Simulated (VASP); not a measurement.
GeS:

```
Ge S
1.0
     1.93412   -5.52900    0.00000
     1.93412    5.52900    0.00000
     0.00000    0.00000    3.86175
Ge S
2 2
Cartesian
  1.9341 3.9997 0.9654
  1.9341 -3.9997 2.8963
  1.9341 1.6487 0.9654
  1.9341 -1.6487 2.8963
```

Measurements of this composition are mostly on another form, of space group No. 62.

- Program: VASP 6.6.1
- Task: single point
- Functional: PBE
- Potentials or basis: VASP PAW PBE potentials, release 64 (Ge_d, S)
- Cutoff: 520 eV
- k mesh: 7 × 7 × 7
- Occupations: fermi-dirac, width 0.05 eV
- Spin: no spin polarisation

On this cell: pressure 1.5 GPa; largest force 0.244 eV/Å; band gap on the k mesh 0.79 eV, indirect (least direct gap 1.37 eV).

The same run follows on a disturbed copy (atoms moved at random, drawn with an rms of 0.05 Å):

```
Ge S
1.0
     1.93412   -5.52900    0.00000
     1.93412    5.52900    0.00000
     0.00000    0.00000    3.86175
Ge S
2 2
Cartesian
  1.9200 4.0195 0.9752
  1.9058 -3.9532 2.8386
  1.9820 1.6717 0.9889
  1.9937 -1.6945 2.8984
```

Problem. What does the disturbed cell give?

Solution. The energy moves by +12.7 meV/atom; pressure 3.0 GPa; largest force 1.091 eV/Å; band gap on the k mesh 0.95 eV, indirect (least direct gap 1.36 eV).

Forces in eV/Å, atoms in the order of the input:
```
Ge  -0.077  0.182 -0.055
Ge  -0.076 -0.997 -0.028
S    0.094 -0.270 -0.017
S    0.060  1.085  0.099
```

Stress tensor (GPa, compression positive):
```
 1.72 -0.08  0.05
-0.08  5.68  0.15
 0.05  0.15  1.55
```

Caveats: an odd mesh through Γ misses points on the zone boundary, where band edges often lie.

Cost: of two timed runs behind this (PBE single point; inputs of 4 atoms), the shorter took 3.7 min of wall time and the longer 11 min, on one MPI rank of AMD EPYC 7R43 (Zen 3). Launch command: `mpirun -np 1 vasp_std > vasp.out`. The hosts were shared with other jobs, which can slow a run.
